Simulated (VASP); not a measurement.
# FePt3 (Pm-3m) in VASP: single point with PBE+D3(BJ)

Aim: the single point of FePt3 with PBE+D3(BJ).

All numbers are computed with VASP 6.6.1; they aren't measurements. Logs are shortened: lines on timing, memory, paths and dates and some standing lists are left out, and cuts for length are marked.

### Step 1. Starting point

The structure is cubic, space group Pm-3m (No. 221). The conventional cell has a = 3.872 Å, b = 3.872 Å, c = 3.872 Å, α = 90.00°, β = 90.00°, γ = 90.00°. Fe (site symmetry m-3m) has 12 Pt at 2.74 Å as nearest neighbours. Pt (site symmetry 4/mmm) has 4 Fe at 2.74 Å and 8 Pt at 2.74 Å as nearest neighbours.

The cell is a database's computed one.

### Step 2. Single point, PBE+D3(BJ), collinear spin, typed start

Contents of INCAR:

```
  PREC = Accurate
  ENCUT = 520
  EDIFF = 1E-6
  ISMEAR = 0
  SIGMA = 0.1
  LREAL = False
  LASPH = True
  NELM = 150
  ALGO = Normal
  ISIF = 2
  LWAVE = False
  LCHARG = False
  ISPIN = 2
  MAGMOM = 3.74 0.4 0.4 0.4
  LORBIT = 11
  LMAXMIX = 4
  GGA = PE
  IVDW = 12
  NBANDS = 31
```

Contents of KPOINTS:

```
regular mesh
0
Gamma
  12 12 12
```

Contents of POSCAR:

```
FePt3
1.0
    3.8719583247      0.0000000000      0.0000000000
    0.0000000000      3.8719583247      0.0000000000
    0.0000000000      0.0000000000      3.8719583247
Fe Pt
1 3
Direct
    0.0000000000      0.0000000000      0.0000000000
    0.0000000000      0.5000000000      0.5000000000
    0.5000000000      0.5000000000      0.0000000000
    0.5000000000      0.0000000000      0.5000000000
```

Potentials or basis: VASP PAW PBE potentials, release 64 (Fe, Pt).

On the command line:

```
$ cat potpaw_PBE.64/Fe/POTCAR potpaw_PBE.64/Pt/POTCAR > POTCAR
$ mpirun -np 1 vasp_std > vasp.out
```

OUTCAR:

```text
PREC = Accurate
   ENCUT = 520
   EDIFF = 1E-6
   ISMEAR = 0
   LREAL = False
   LASPH = True
   NELM = 150
   ISIF = 2
   ISPIN = 2
   LORBIT = 11
   GGA = PE
   IVDW = 12
 IVDW          = 12

 ion  position               nearest neighbor table
   1  0.000  0.000  0.000-   2 2.74   3 2.74   4 2.74   2 2.74   4 2.74   2 2.74   3 2.74   2 2.74
                             3 2.74   4 2.74   4 2.74   3 2.74
   2  0.000  0.500  0.500-   1 2.74   3 2.74   4 2.74   1 2.74   3 2.74   1 2.74   4 2.74   1 2.74
                             3 2.74   4 2.74   3 2.74   4 2.74
   3  0.500  0.500  0.000-   1 2.74   2 2.74   4 2.74   2 2.74   4 2.74   1 2.74   4 2.74   4 2.74
                             1 2.74   2 2.74   2 2.74   1 2.74
   4  0.500  0.000  0.500-   1 2.74   2 2.74   3 2.74   1 2.74   3 2.74   2 2.74   3 2.74   3 2.74
                             1 2.74   2 2.74   1 2.74   2 2.74

  LATTYP: Found a simple cubic cell.
 ALAT       =     3.8719583247

  Lattice vectors:

 A1 = (   3.8719583247,   0.0000000000,   0.0000000000)
 A2 = (   0.0000000000,   3.8719583247,   0.0000000000)
 A3 = (   0.0000000000,   0.0000000000,   3.8719583247)

Analysis of symmetry for initial positions (statically):
=====================================================================
 Subroutine PRICEL returns:
 Original cell was already a primitive cell.

 Routine SETGRP: Setting up the symmetry group for a
 simple cubic supercell.

 Subroutine GETGRP returns: Found 48 space group operations
 (whereof 48 operations were pure point group operations)
 out of a pool of 48 trial point group operations.

The static configuration has the point symmetry O_h .

Analysis of symmetry for dynamics (positions and initial velocities):
=====================================================================
 Subroutine PRICEL returns:
 Original cell was already a primitive cell.

 Routine SETGRP: Setting up the symmetry group for a
 simple cubic supercell.

 Subroutine GETGRP returns: Found 48 space group operations
 (whereof 48 operations were pure point group operations)
 out of a pool of 48 trial point group operations.

The dynamic configuration has the point symmetry O_h .

Analysis of structural, dynamic, and magnetic symmetry:
=====================================================================
 Subroutine PRICEL returns:
 Original cell was already a primitive cell.

 Routine SETGRP: Setting up the symmetry group for a
 simple cubic supercell.

 Subroutine GETGRP returns: Found 48 space group operations
 (whereof 48 operations were pure point group operations)
 out of a pool of 48 trial point group operations.

The overall configuration has the point symmetry O_h .

[... 134 lines left out ...]
 Gauss-broadening in eV      SIGMA  =   0.10
  energy-cutoff  :      520.00
  volume of cell :       58.05
 maximum number of plane-waves:      1596
 NGX is ok and might be reduce to    30
   NGX = 15   NGY = 15   NGZ = 15

 number of electron      37.9999988 magnetization       4.3615777

 Free energy of the ion-electron system (eV)
  ---------------------------------------------------
  ext. energy  EPLUGINS =         0.00000000
  ---------------------------------------------------
  free energy    TOTEN  =       -27.29321022 eV

  energy without entropy =      -27.27277575  energy(sigma->0) =      -27.28299298

 E-fermi :  10.1753     XC(G=0): -13.2490

 val. band max:       10.1737610207   @ k =   0.0833   0.0000   0.0000
 cond. band min:      10.1779859523   @ k =   0.4167   0.4167   0.0833
 fundamental gap:      0.0042249315
 Fermi energy:        10.1752556108

 spin component 1

 k-point     1 :       0.0000    0.0000    0.0000
  band No.  band energies     occupation
      1       0.0588      1.00000
      2       2.8059      1.00000
      3       3.4221      1.00000
      4       3.4221      1.00000
      5       3.6440      1.00000
      6       3.6440      1.00000
[... 805 lines left out ...]
     30      23.1993      0.00000
     31      23.2656      0.00000

 [... further k-points ...]

 spin component 2

 k-point     1 :       0.0000    0.0000    0.0000
  band No.  band energies     occupation
      1       0.1632      1.00000
      2       3.0075      1.00000
      3       3.9248      1.00000
      4       3.9248      1.00000
      5       4.0209      1.00000
      6       4.0209      1.00000
[... 805 lines left out ...]
     30      23.5852      0.00000
     31      23.6287      0.00000

 [... further k-points ...]

------------------------ aborting loop because EDIFF is reached ----------------------------------------

 Edisp (eV)   -2.60360

 E8    (eV) :    -1.1888

  FORCE on cell =-STRESS in cart. coord.  units (eV):
  Direction    XX          YY          ZZ          XY          YZ          ZX
  --------------------------------------------------------------------------------------
  -------------------------------------------------------------------------------------
  Total      -0.20014    -0.20014    -0.20014    -0.00000     0.00000    -0.00000
  in kB      -5.52410    -5.52410    -5.52410    -0.00000     0.00000    -0.00000
  external pressure =       -5.52 kB  Pullay stress =        0.00 kB

 VOLUME and BASIS-vectors are now :
 -----------------------------------------------------------------------------
  energy-cutoff  :      520.00
  volume of cell :       58.05
      direct lattice vectors                 reciprocal lattice vectors
     3.871958325  0.000000000  0.000000000     0.258267243  0.000000000  0.000000000
     0.000000000  3.871958325  0.000000000     0.000000000  0.258267243  0.000000000
     0.000000000  0.000000000  3.871958325     0.000000000  0.000000000  0.258267243

 POSITION                                       TOTAL-FORCE (eV/Angst)
 -----------------------------------------------------------------------------------
      0.00000      0.00000      0.00000         0.000000      0.000000      0.000000
      0.00000      1.93598      1.93598         0.000000      0.000000      0.000000
      1.93598      1.93598      0.00000         0.000000      0.000000      0.000000
      1.93598      0.00000      1.93598         0.000000      0.000000      0.000000
 -----------------------------------------------------------------------------------
    total drift:                                0.000000      0.000000     -0.000000

  FREE ENERGIE OF THE ION-ELECTRON SYSTEM (eV)
  ---------------------------------------------------
  free  energy   TOTEN  =       -29.8968097865 eV

  energy  without entropy=      -29.8763753174  energy(sigma->0) =      -29.88659255

 total charge

# of ion       s       p       d       tot
------------------------------------------
    1        0.386   0.431   6.048   6.864
    2        0.679   0.645   8.054   9.378
    3        0.679   0.645   8.054   9.378
    4        0.679   0.645   8.054   9.378
--------------------------------------------------
tot          2.424   2.366  30.209  34.999

 magnetization (x)

# of ion       s       p       d       tot
------------------------------------------
    1        0.013   0.018   3.201   3.231
    2       -0.006  -0.030   0.396   0.360
    3       -0.006  -0.030   0.396   0.360
    4       -0.006  -0.030   0.396   0.360
--------------------------------------------------
tot         -0.004  -0.072   4.388   4.312
```

stdout:

```text
POSCAR found type information on POSCAR FePt
 POSCAR found :  2 types and       4 ions
 scaLAPACK will be used
 LDA part: xc-table for (Slater+PW92), standard interpolation
 POSCAR, INCAR and KPOINTS ok, starting setup
 FFT: planning ... GRIDC
 FFT: planning ... GRID_SOFT
 FFT: planning ... GRID
 WAVECAR not read
 entering main loop
```

Wall time 2.2 min (1 thread of Intel Xeon 6975P-C (Granite Rapids), shared host); peak memory 0.36 GiB.

What came out:

- Free energy: -29.8968 eV
- Pressure: -0.6 GPa
- Band gap on the k mesh: none (metal or under the smearing width)
- Net moment: 4.36 μB per cell
- Site moments: Fe +3.23; Pt +0.36 μB
- Valence electrons inside the program's atomic spheres: Fe 6.86; Pt 9.38
- Dispersion energy per atom: -0.651 eV

Caveat: pairwise dispersion overbinds metals, which lowers pressure and volume. Spin-orbit coupling is left out, which matters for the levels of Pt.
